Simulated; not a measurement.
The calculation used DFT PBE, scalar-relativistic, plane waves, PAW. All cells share a 420 eV cutoff and Γ-centred k meshes spaced at most about 0.3 Å⁻¹ (about 0.25 or finer for metals, 2π included). No spin polarisation in the final relaxations.

These are static total energies at zero pressure. Lower structures may exist.

Question: Which of these relaxed structures of CrB is the lowest in energy?
1. Space group Cmcm (No. 63), orthorhombic, a = 2.925 Å, b = 7.836 Å, c = 2.914 Å. Cr is surrounded by 7 B at 2.16–2.27 Å; around B lie 2 B at 1.77 Å and 7 Cr at 2.16–2.27 Å.
2. Space group Fm-3m (No. 225), cubic, a = 4.160 Å. Around Cr lie 6 B at 2.08 Å; B is surrounded by 6 Cr at 2.08 Å.
3. Space group Pm-3m (No. 221), cubic, a = 2.571 Å. Cr is surrounded by 8 B at 2.23 Å and 6 Cr at 2.57 Å; around B lie 8 Cr at 2.23 Å and 6 B at 2.57 Å.

Answer: 1. It has the CrB type, space group Cmcm (No. 63); the next, 2, with the rock salt type, space group Fm-3m (No. 225), lies 0.46 eV/atom higher. Counting B atoms around Cr (those within 1.25 times the shortest such distance or 1.15 times the sum of covalent radii), the lowest has Cr 7 and the next has Cr 6. The lowest holds B–B chains (shortest 1.77 Å); in the next the shortest B–B distance is 2.94 Å.

The Cmcm cell at 8.3 Å³/atom was relaxed from a cell as deposited in COD. Trial moments died out on the coarse mesh in Cmcm, Fm-3m and Pm-3m; another magnetic start might hold. With atoms moved at random, Cmcm came back. Other cells relaxed within their symmetry can be saddle points. Some candidate types were left out of the draw beforehand, so a known form may be missing.

Wall-clock times with 2 to 4 atoms in the input, where recorded: PBE single point (3 runs), 9 to 30 s each; PBE cell relaxation (3 runs), 48 s to 5.6 min each. They ran on one thread of Intel Xeon at 2.5 GHz (Skylake/Cascade Lake). Launch command: `dft run input.yaml --threads 1 --pin off --max-ram 2560MiB --backend cpu --events-out ev --progress --plain --runs-dir out`. Each time covers all that its run computed. The hosts were shared, and the program was a development build.
